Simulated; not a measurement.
A relaxation computed with an electronic-structure code, from input to last step.

```yaml
crystal:
  lattice:
    - [4.0984629892, -1.40399e-05, -0.0022299766]
    - [2.047563984, 3.5514047133, -0.0045450952]
    - [0.0108514306, 0.0183883324, 10.9469041553]
  atoms:
    - { symbol: In, position: [0.3332625259, 0.3331988168, 0.8432886282] }
    - { symbol: In, position: [0.6667374741, 0.6668011832, 0.1567113718] }
    - { symbol: Se, position: [0.0, 0.0, 0.0] }
    - { symbol: Se, position: [0.3333926032, 0.3332696879, 0.2905728498] }
    - { symbol: Se, position: [0.6666073968, 0.6667303121, 0.7094271502] }
    - { symbol: K, position: [0.0, 0.0, 0.5] }
basis:
  ecutwfc: 500
kpoints:
  mp_grid: { grid: [8, 8, 4] }
hamiltonian:
  xc: r2scan
scf:
  occupations: { method: gaussian, width: 0.1 }
output:
  forces: true
  stress: true
  eigenvalues: true
relax:
  adjacent_minimum: "off"
  f_tol: 0.025
  max_steps: 70
  cell: { stress_tol: 0.12 }
```

```bash
dft run input.yaml --threads 2 --pin off --max-ram 5120MiB --backend cpu --events-out ev --progress --plain --runs-dir out
```

These are results of DFT r2SCAN, scalar-relativistic, plane waves, PAW, not measurements.

Of 4 frames 4 are shown, positions in Å and forces in eV/Å; the SCF threshold varies from step to step. Steps run on the plane waves of an earlier cell, with a Pulay correction in the pressure. The basis is chosen afresh for the last frame, the zero of the energies, and can be on the way; energy and pressure step there, also at an unchanged geometry.

```xyz
6
Lattice="4.0985 0.0000 -0.0022 2.0476 3.5514 -0.0045 0.0109 0.0184 10.9469" Properties=species:S:1:pos:R:3:forces:R:3 pbc="T T T" step=1 free_energy_over_end_meV_per_atom=0.24 pressure_GPa=0.05
In    2.0573    1.1988    9.2291    0.0010    0.0010    0.0140
In    4.0996    2.3710    1.7110   -0.0010   -0.0010   -0.0140
Se    0.0000    0.0000    0.0000    0.0000    0.0000    0.0000
Se    2.0519    1.1889    3.1786    0.0000    0.0000   -0.0350
Se    4.1049    2.3809    7.7615    0.0000    0.0000    0.0350
K     0.0054    0.0092    5.4735    0.0000    0.0000    0.0000
6
Lattice="4.1166 0.0003 -0.0028 2.0568 3.5667 -0.0056 0.0093 0.0160 10.8703" Properties=species:S:1:pos:R:3:forces:R:3 pbc="T T T" step=2 free_energy_over_end_meV_per_atom=0.17 pressure_GPa=0.09
In    2.0655    1.2024    9.1779    0.0000    0.0000   -0.0240
In    4.1172    2.3806    1.6839    0.0000    0.0000    0.0240
Se    0.0000    0.0000    0.0000    0.0000    0.0000    0.0000
Se    2.0605    1.1935    3.1354    0.0000    0.0000    0.0420
Se    4.1222    2.3895    7.7264    0.0000    0.0000   -0.0420
K     0.0047    0.0080    5.4351    0.0000    0.0000    0.0000
6
Lattice="4.1108 0.0003 -0.0027 2.0540 3.5617 -0.0055 0.0096 0.0163 10.9022" Properties=species:S:1:pos:R:3:forces:R:3 pbc="T T T" step=3 free_energy_over_end_meV_per_atom=0.00 pressure_GPa=0.02
In    2.0627    1.2008    9.1971    0.0000    0.0000    0.0010
In    4.1117    2.3775    1.6970    0.0000    0.0000   -0.0010
Se    0.0000    0.0000    0.0000    0.0000    0.0000    0.0000
Se    2.0578    1.1920    3.1552    0.0000    0.0000    0.0040
Se    4.1165    2.3863    7.7389    0.0000    0.0000   -0.0040
K     0.0048    0.0082    5.4511    0.0000    0.0000    0.0000
6
Lattice="4.1108 0.0003 -0.0027 2.0540 3.5617 -0.0055 0.0096 0.0163 10.9022" Properties=species:S:1:pos:R:3:forces:R:3 pbc="T T T" step=4 free_energy_over_end_meV_per_atom=0.00 pressure_GPa=0.02
In    2.0627    1.2008    9.1971    0.0000    0.0000    0.0010
In    4.1117    2.3775    1.6970    0.0000    0.0000   -0.0010
Se    0.0000    0.0000    0.0000    0.0000    0.0000    0.0000
Se    2.0578    1.1920    3.1552    0.0000    0.0000    0.0040
Se    4.1165    2.3863    7.7389    0.0000    0.0000   -0.0040
K     0.0048    0.0082    5.4511    0.0000    0.0000    0.0000
```

Time: 3.8 min on 2 threads of Arm Neoverse V2, with other jobs on the host, peak memory 1.3 GiB.

Spin polarisation was left out, and a magnetic state may lie lower.